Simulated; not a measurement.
# A series in volume scale on TaN

All results are calculated. Periodic Kohn-Sham DFT of a crystal at fixed atoms, scaled to volume_scale times the given cell; pressure positive in compression, energy less spherical unpolarised free atoms, largest_vzz the field gradient of largest size among the nuclei.

The cell before it is scaled or strained (space group P-6m2, No. 187):
```
cell vectors (Å)
   2.9380     0.0000     0.0000
  -1.4690     2.5444     0.0000
   0.0000     0.0000     2.8830
atoms (fractions of the cell vectors)
Ta  0.33333  0.66667  0.50000
N   0.00000  0.00000  0.00000
```

Settings of every row: method all-electron LAPW; functional PBE; relativity scalar; k mesh 12x12x10; filling fermi-dirac; smearing width 0.02 eV; basis error target 0.25 meV/atom; nucleus gaussian.

Atom start moment: 0 on all atoms.

Limits: no spin-orbit coupling on heavy atoms.

```csv
row,volume scale,V (Å³/atom),energy less free atoms (eV/atom),pressure (GPa)
1,0.96,10.345,-10.1595,20.666
2,0.98,10.56,-10.1816,12.341
3,1,10.776,-10.1931,4.845
4,1.02,10.991,?,?
5,1.04,11.207,-10.1883,-7.982
```

Question: what energy less free atoms and pressure should row 4 give?

Worked fit of energy less free atoms. Take u = (V_r/V)^(2/3) − 1 with V_r = 10.668 Å³ an atom, which is twice the finite (Eulerian) strain; such expansions in the strain, on which the Birch-Murnaghan equation of state is built, carry the rest volume and the bulk modulus. The shown rows have u = 0.02071, 0.00681, -0.00669, -0.03233. Least squares give energy less free atoms = −10.18861 + 0.8527 × u + 26.679 × u² eV/atom; a straight line predicts inner rows, each left out in turn, worse (root mean square 0.012 against 6.2e-05 eV/atom). All shown rows lie on it to the printed digit. Its lowest point lies at u = -0.0160, or V = 10.93 Å³ an atom, and the curvature there gives the bulk modulus at fixed shape and fractions, B = (4/9)(1 + u)² E″(u)/V = 337 GPa. Letting shape and atoms relax would as a rule lower it, by much in layered, chain or molecular crystals. The withheld row has u = -0.01969, so the fit gives −10.18861 + 0.8527 × (-0.01969) + 26.679 × (-0.01969)² = -10.1951 eV/atom.

The calculation gave -10.195 eV/atom. The fit lies 0.0001 eV/atom (0.28 % of the column's range) below it, one unit of the last digit.

Worked fit of pressure. Take u = (V_r/V)^(2/3) − 1 with V_r = 10.668 Å³ an atom, which is twice the finite (Eulerian) strain; such expansions in the strain, on which the Birch-Murnaghan equation of state is built, carry the rest volume and the bulk modulus. The shown rows have u = 0.02071, 0.00681, -0.00669, -0.03233. Least squares give pressure = 8.4943 + 557.044 × u + 1468.52 × u² GPa; a straight line predicts inner rows, each left out in turn, worse (root mean square 0.64 against 0.03 GPa). The rows lie off it by 0.005, -0.015, 0.012, -0.002 (root mean square 0.01 GPa). The pressure vanishes at u = -0.0159, or V = 10.93 Å³ an atom, and there the bulk modulus at fixed shape and fractions is B = −V dP/dV = (2/3)(1 + u) dP/du = 335 GPa. Letting shape and atoms relax would as a rule lower it, by much in layered, chain or molecular crystals. The withheld row has u = -0.01969, so the fit gives 8.4943 + 557.044 × (-0.01969) + 1468.52 × (-0.01969)² = -1.905 GPa.

The calculation gave -1.905 GPa. The fit meets it to the printed digit.

Run times: 5 timed runs behind this (inputs of 2 atoms) needed 27 to 33 s of wall time each (median 28 s), on one thread (processor not recorded). The program was a development build.
